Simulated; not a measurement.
GdNi:

```
CELL_PARAMETERS angstrom
1.88900 -5.18250 0.00000
1.88900 5.18250 0.00000
0.00000 0.00000 4.22100
ATOMIC_POSITIONS crystal
Gd 0.14000 0.86000 0.75000
Gd 0.86000 0.14000 0.25000
Ni 0.42800 0.57200 0.75000
Ni 0.57200 0.42800 0.25000
```

| Quantity | Value |
| --- | --- |
| Program | unnamed code |
| Task | relaxation of cell and atoms |
| Functional | PBEsol |
| Potentials or basis | built-in PAW |
| Cutoff | 420 eV (not typed: the program's choice for these potentials) |
| k mesh | 8 × 8 × 6 |
| Occupations | fermi-dirac, width 0.05 eV |
| Spin | collinear spin, ferromagnetic start |
| Starting moments | [7.0, 7.0, 1.0, 1.0] μB |

At the start: volume 20.66 Å³/atom.

Q: Where does the relaxation end?

A: It ends after 7 steps and the volume is 19.50 Å³/atom (-5.6 %); space group Cmcm (No. 63, to 0.05 Å); moment 14.40 μB per cell.

The path:
```csv
step,energy change (eV),largest force (eV/Å),volume (Å³)
1,0.0000,0.2362,82.65
2,-0.0339,0.3083,75.09
3,-0.0696,0.1418,77.89
4,-0.0720,0.0277,77.94
5,-0.0722,0.0112,77.96
6,-0.0723,0.0007,77.98
7,-0.0712,0.0008,77.98
```

Final structure:
```
Gd Ni
1.0
     1.85072   -5.06798    0.00000
     1.85072    5.06798    0.00000
     0.00000    0.00000    4.15707
Gd Ni
2 2
Direct
  0.13891 0.86109 0.75000
  0.86109 0.13891 0.25000
  0.42784 0.57216 0.75000
  0.57216 0.42784 0.25000
```

Caveat: the plane-wave basis is chosen anew once the cell has moved, so the energies of steps on either side of that aren't comparable; without U or exact exchange the f levels are misplaced, which can close gaps and shift moments and volumes; the PAW data sets come from PBE, with cores solved anew for the run's functional, which leaves a small shift of forces and pressure.

Run time: the PBEsol cell relaxation behind this (4 atoms in its input) needed 54 s of wall time on 2 threads of AMD EPYC 9R45 (Zen 5), with a peak memory of 0.84 GiB. Launch command: `dft run input.yaml --threads 2 --pin off --max-ram 5632MiB --backend cpu --events-out ev --progress --plain --runs-dir out`. The host was shared, so the time is rough. The program was a development build.
